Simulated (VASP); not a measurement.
**TiB: single point with r2SCAN**

The system is TiB.

```
CELL_PARAMETERS angstrom
0.00000 2.10100 2.10100
2.10100 0.00000 2.10100
2.10100 2.10100 0.00000
ATOMIC_POSITIONS crystal
Ti 0.20500 0.20500 0.20500
B 0.04500 0.04500 0.04500
```

The cell isn't the ideal one: shortest bond scaled by 0.64, LAPW.

```json
{
 "Program": "VASP 6.6.1",
 "Task": "single point",
 "Functional": "r2SCAN",
 "Potentials or basis": "VASP PAW PBE potentials, release 64 (Ti_sv, B)",
 "Cutoff": "520 eV",
 "k mesh": "12 × 12 × 12",
 "Occupations": "fermi-dirac, width 0.05 eV",
 "Spin": "no spin polarisation"
}
```

```yaml
Pressure: 186.3 GPa
Largest_force: 46.044 eV/Å
Band_gap_on_the_k_mesh: none (metal or under the smearing width)
```

Forces on the atoms (eV/Å):
```
Ti   26.584  26.584  26.584
B   -26.584 -26.584 -26.584
```

Stress tensor (GPa, compression positive):
```
186.30 146.66 146.66
146.66 186.30 146.66
146.66 146.66 186.30
```

Levels at points of the mesh, in eV from the Fermi level:
```
           k point  band 5  band 6  band 7  band 8  band 9  band 10  band 11  band 12
(0.00, 0.00, 0.00)   -9.85   -3.42   -3.42   -0.66    2.45     2.45     9.95    12.71
(0.50, 0.00, 0.00)   -6.69   -4.46   -3.46    0.51    1.79     4.32     6.66    10.73
(0.50, 0.50, 0.50)   -4.06   -3.15   -0.98   -0.98    2.25     2.25     4.69     8.53
(0.50, 0.50, 0.00)   -6.96   -3.23   -1.17    0.35    2.72     4.43     5.51     8.86
```

Wall time 86 s on 1 thread of Intel(R) Xeon(R) Platinum 8559C (Emerald Rapids), on a shared host, peak memory 0.18 GiB.

Caveat: the cell as given lies far from equilibrium; so large a pressure means that the cell lies far from this level's equilibrium, or that cutoff or potentials fall short; the potentials were made for another functional, which shifts forces and pressure.
